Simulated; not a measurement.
# CuO (P-1): further runs, part 2 of 2

The steps go on from the part before.

## Step 5: Single point, LDA, 10.51 Å³/atom (volume scaled by 0.98)

Contents of input.yaml:

```yaml
crystal:
  lattice:
    - [2.8601748718, 0.0, 0.0]
    - [0.0388105168, 2.859954874, 0.0]
    - [0.0173779641, 0.0171291597, 5.1415976211]
  atoms:
    - { symbol: Cu, position: [0.0, 0.5, 0.0] }
    - { symbol: Cu, position: [0.5, 0.0, 0.5] }
    - { symbol: O, position: [0.99842397, 0.00167178, 0.7498871] }
    - { symbol: O, position: [0.00157603, 0.99832822, 0.2501129] }
hamiltonian:
  xc: lda
  pseudopotentials: { kind: paw }
kpoints:
  mp_grid: { grid: [9, 9, 5] }
scf:
  occupations: { method: fermi_dirac, width: 0.05 }
output:
  forces: true
  stress: true
  eigenvalues: true
```

The run is started by

```sh
dft run input.yaml --threads 2 --pin off --max-ram 5632MiB --backend cpu --events-out ev --progress --plain --runs-dir out
```

Wall time 9.6 s (2 threads of AMD EPYC 7R43 (Zen 3), shared host); peak memory 0.5 GiB.

The run converged. Its results:

- Free energy: -14219.3223 eV
- Pressure: -5.2 GPa
- Largest force: 0.014 eV/Å
- Band gap on the k mesh: none (metal or under the smearing width)

Caveat: the pressure holds a Pulay correction of +0.9 GPa for the finite cutoff; the run has no spin polarisation; semilocal functionals often make such compounds metallic where correlation or magnetic order opens a gap, which also shifts bond lengths; the PAW data sets come from PBE, with cores solved anew for the run's functional, which leaves a small shift of forces and pressure.

## Step 6: Single point, LDA, 10.73 Å³/atom

Edit input.yaml of step 5 so:

```diff
@@ -2,5 +2,5 @@
   lattice:
-    - [2.8601748718, 0.0, 0.0]
-    - [0.0388105168, 2.859954874, 0.0]
-    - [0.0173779641, 0.0171291597, 5.1415976211]
+    - [2.8795009639, 0.0, 0.0]
+    - [0.039072758, 2.8792794796, 0.0]
+    - [0.0174953863, 0.0172449008, 5.1763391994]
   atoms:
```

Potentials or basis: built-in PAW.

The run is started by

```sh
dft run input.yaml --threads 2 --pin off --max-ram 5632MiB --backend cpu --events-out ev --progress --plain --runs-dir out
```

It took 8.6 s on 2 threads of AMD EPYC 7R43 (Zen 3), shared host; peak memory 0.47 GiB.

Results (log left out):

| Item | Value |
| --- | --- |
| Free energy | -14219.2855 eV |
| Pressure | -8.5 GPa |
| Largest force | 0.015 eV/Å |
| Band gap on the k mesh | none (metal or under the smearing width) |

Caveat: the pressure holds a Pulay correction of +0.9 GPa for the finite cutoff; the run has no spin polarisation; semilocal functionals often make such compounds metallic where correlation or magnetic order opens a gap, which also shifts bond lengths; the PAW data sets come from PBE, with cores solved anew for the run's functional, which leaves a small shift of forces and pressure.

## Step 7: Single point, LDA, 10.94 Å³/atom (volume scaled by 1.02)

Edit input.yaml of step 6 so:

```diff
@@ -2,5 +2,5 @@
   lattice:
-    - [2.8795009639, 0.0, 0.0]
-    - [0.039072758, 2.8792794796, 0.0]
-    - [0.0174953863, 0.0172449008, 5.1763391994]
+    - [2.8985710625, 0.0, 0.0]
+    - [0.0393315255, 2.8983481113, 0.0]
+    - [0.0176112532, 0.0173591088, 5.2106205905]
   atoms:
```

The run is started by

```sh
dft run input.yaml --threads 2 --pin off --max-ram 5632MiB --backend cpu --events-out ev --progress --plain --runs-dir out
```

Wall time 9 s (2 threads of AMD EPYC 7R43 (Zen 3), shared host); peak memory 0.48 GiB.

The run converged. Its results:

| Item | Value |
| --- | --- |
| Free energy | -14219.2320 eV |
| Pressure | -11.4 GPa |
| Largest force | 0.016 eV/Å |
| Band gap on the k mesh | none (metal or under the smearing width) |

Caveat: the pressure holds a Pulay correction of +0.9 GPa for the finite cutoff; the run has no spin polarisation; semilocal functionals often make such compounds metallic where correlation or magnetic order opens a gap, which also shifts bond lengths; the PAW data sets come from PBE, with cores solved anew for the run's functional, which leaves a small shift of forces and pressure.

## Step 8: Single point, LDA, 11.16 Å³/atom (volume scaled by 1.04)

Edit input.yaml of step 7 so:

```diff
@@ -2,5 +2,5 @@
   lattice:
-    - [2.8985710625, 0.0, 0.0]
-    - [0.0393315255, 2.8983481113, 0.0]
-    - [0.0176112532, 0.0173591088, 5.2106205905]
+    - [2.9173934799, 0.0, 0.0]
+    - [0.0395869322, 2.917169081, 0.0]
+    - [0.0177256152, 0.0174718334, 5.2444567372]
   atoms:
```

The run is started by

```sh
dft run input.yaml --threads 2 --pin off --max-ram 5632MiB --backend cpu --events-out ev --progress --plain --runs-dir out
```

Run time: 8.8 s. Hardware: 2 threads of AMD EPYC 7R43 (Zen 3), shared host; peak memory 0.5 GiB.

It converged, with:

| Property | Result |
| --- | --- |
| Free energy | -14219.1637 eV |
| Pressure | -14.0 GPa |
| Largest force | 0.017 eV/Å |
| Band gap on the k mesh | none (metal or under the smearing width) |

Caveat: the pressure holds a Pulay correction of +0.9 GPa for the finite cutoff; the run has no spin polarisation; semilocal functionals often make such compounds metallic where correlation or magnetic order opens a gap, which also shifts bond lengths; the PAW data sets come from PBE, with cores solved anew for the run's functional, which leaves a small shift of forces and pressure.

## Step 9: Single point, LDA, 11.37 Å³/atom (volume scaled by 1.06)

Edit input.yaml of step 8 so:

```diff
@@ -2,5 +2,5 @@
   lattice:
-    - [2.9173934799, 0.0, 0.0]
-    - [0.0395869322, 2.917169081, 0.0]
-    - [0.0177256152, 0.0174718334, 5.2444567372]
+    - [2.935976105, 0.0, 0.0]
+    - [0.0398390851, 2.9357502767, 0.0]
+    - [0.0178385202, 0.017583122, 5.2778618209]
   atoms:
```

Potentials or basis: built-in PAW.

The run is started by

```sh
dft run input.yaml --threads 2 --pin off --max-ram 5632MiB --backend cpu --events-out ev --progress --plain --runs-dir out
```

It took 10 s on 2 threads of AMD EPYC 7R43 (Zen 3), shared host; peak memory 0.51 GiB.

The run converged. Its results:

```
Free energy            : -14219.0824 eV
Pressure               : -16.3 GPa
Largest force          : 0.017 eV/Å
Band gap on the k mesh : none (metal or under the smearing width)
```

Caveat: the pressure holds a Pulay correction of +0.8 GPa for the finite cutoff; the run has no spin polarisation; semilocal functionals often make such compounds metallic where correlation or magnetic order opens a gap, which also shifts bond lengths; the PAW data sets come from PBE, with cores solved anew for the run's functional, which leaves a small shift of forces and pressure.

## Step 10: Equation of state, LDA

This step only gathers the single runs of the series.

Results:

```yaml
Equilibrium_volume: 10.22 Å³/atom
Bulk_modulus_at_fixed_shape_and_positions: 195 GPa
Pressure_derivative_of_the_bulk_modulus: 4.6
```

Energy against volume, from the lowest point:
| volume (Å³/atom) | energy (meV/atom) |
| --- | --- |
| 10.085 | 0.67 |
| 10.300 | 0.00 |
| 10.515 | 4.61 |
| 10.729 | 13.81 |
| 10.944 | 27.20 |
| 11.158 | 44.28 |
| 11.373 | 64.59 |

Caveat: the cell was scaled at fixed shape and fractional positions, which overstates the stiffness of a crystal with free parameters, most of all of layers and chains; the run has no spin polarisation.

## Step 11: Band structure, r2SCAN

Contents of input.yaml:

```yaml
crystal:
  lattice:
    - [2.8795009639, 0.0, 0.0]
    - [0.039072758, 2.8792794796, 0.0]
    - [0.0174953863, 0.0172449008, 5.1763391994]
  atoms:
    - { symbol: Cu, position: [0.0, 0.5, 0.0] }
    - { symbol: Cu, position: [0.5, 0.0, 0.5] }
    - { symbol: O, position: [0.99842397, 0.00167178, 0.7498871] }
    - { symbol: O, position: [0.00157603, 0.99832822, 0.2501129] }
hamiltonian:
  xc: r2scan
  pseudopotentials: { kind: paw }
kpoints:
  mp_grid: { grid: [9, 9, 5] }
  band_path:
    path:
      - [[0.0, 0.0, 0.0], [0.5, 0.5, 0.0], [0.5009280546, 0.5009280546, 0.4940215567], [0.5, 0.5, 0.5], [0.5075950467, 0.4924049533, 0.5]]
      - [[0.4924049533, -0.4924049533, 0.5], [0.0, 0.0, 0.5], [0.4990719454, 0.4990719454, 0.5059784433]]
      - [[0.5, 0.5, 0.0], [0.5066808622, 0.4933191378, 0.0]]
      - [[0.4933191378, -0.4933191378, 0.0], [0.0, 0.0, 0.0], [0.5, 0.0, 0.0]]
      - [[0.5, 0.0, 0.5], [0.0, 0.0, 0.0]]
    npoints: 14
scf:
  occupations: { method: fermi_dirac, width: 0.05 }
  n_extra_bands: 10
output:
  forces: true
  stress: true
  eigenvalues: true
  fatbands: false
  write_density: true
  write_potential: true
  elf: true
  volumetric_format: npy
```

The run is started by

```sh
dft run input.yaml --threads 2 --pin off --max-ram 5632MiB --backend cpu --events-out ev --progress --plain --runs-dir out
```

It took 26 s on 2 threads of AMD EPYC 7R43 (Zen 3), shared host; peak memory 0.67 GiB.

Results (log left out):

| Item | Value |
| --- | --- |
| Free energy | -14397.2885 eV |
| Pressure | -0.7 GPa |
| Largest force | 0.012 eV/Å |
| Band gap on the k mesh | none (metal or under the smearing width) |

Forces in eV/Å, atoms in the order of the input:
```
Cu   0.000  0.000  0.000
Cu   0.000  0.000  0.000
O    0.004 -0.005  0.010
O   -0.004  0.005 -0.010
```

Stress tensor (GPa, compression positive):
```
 0.22 -0.06 -0.01
-0.06  0.19  0.00
-0.01  0.00 -2.51
```

Levels at the corners of the path, in eV from the Fermi level:
```
point  band 21  band 22  band 23  band 24  band 25  band 26  band 27  band 28  band 29  band 30
    Γ    -2.64    -2.64    -2.56    -2.28     0.66     0.70     1.74     6.61     7.77    14.19
    Y    -2.62    -2.61    -1.58    -1.36    -1.35     1.23     2.39     7.44    10.37    10.65
    F    -2.20    -2.20    -1.58    -1.58    -0.45    -0.40     4.21     4.29    11.46    11.48
    L    -2.20    -2.20    -1.58    -1.58    -0.43    -0.43     4.25     4.25    11.46    11.47
    I    -2.20    -2.20    -1.58    -1.58    -0.43    -0.43     4.25     4.26    11.46    11.48
   I1    -2.20    -2.20    -1.58    -1.58    -0.43    -0.43     4.25     4.26    11.46    11.48
    Z    -2.60    -2.60    -1.75    -1.75     0.11     0.12     3.86     3.87    12.17    12.18
   F1    -2.20    -2.20    -1.58    -1.58    -0.45    -0.40     4.21     4.29    11.46    11.48
    Y    -2.62    -2.61    -1.58    -1.36    -1.35     1.23     2.39     7.44    10.37    10.65
   X1    -2.62    -2.61    -1.58    -1.36    -1.35     1.23     2.40     7.43    10.37    10.66
    X    -2.62    -2.61    -1.58    -1.36    -1.35     1.23     2.40     7.43    10.37    10.66
    Γ    -2.64    -2.64    -2.56    -2.28     0.66     0.70     1.74     6.61     7.77    14.19
    N    -2.57    -2.15    -1.75    -1.71     0.24     0.47     3.80     6.43     7.10    11.73
    M    -2.71    -2.63    -2.25    -1.96    -0.13     0.68     4.53     6.37     8.86     9.64
    Γ    -2.64    -2.64    -2.56    -2.28     0.66     0.70     1.74     6.61     7.77    14.19
```

Caveat: the run has no spin polarisation; semilocal functionals often make such compounds metallic where correlation or magnetic order opens a gap, which also shifts bond lengths; the PAW data sets come from PBE, with cores solved anew for the run's functional, which leaves a small shift of forces and pressure. With open d or f shells a metallic result of r2SCAN can be an artefact of self-interaction; +U or a hybrid may open a gap.

## Step 12: The runs side by side

```csv
task,level,cutoff (eV),points for each segment of the path,gap on the mesh (eV),pressure (GPa),largest force (eV/Å)
band structure,LDA,420,14,none,-8.5,0.01
equation of state,LDA,420,-,-,-,-
band structure,r2SCAN,500,14,none,-0.7,0.01
```

Alike in all rows: potentials or basis built-in PAW; no spin polarisation; cell as given; k mesh 9 × 9 × 5; smearing fermi-dirac 0.05 eV.

Caveats: the run has no spin polarisation; semilocal functionals often make such compounds metallic where correlation or magnetic order opens a gap, which also shifts bond lengths (some runs); the PAW data sets come from PBE, with cores solved anew for the run's functional, which leaves a small shift of forces and pressure (some runs); the cell was scaled at fixed shape and fractional positions, which overstates the stiffness of a crystal with free parameters, most of all of layers and chains (some runs).

Total energies depend on the potentials used, so only differences within one code and one set of settings carry meaning.
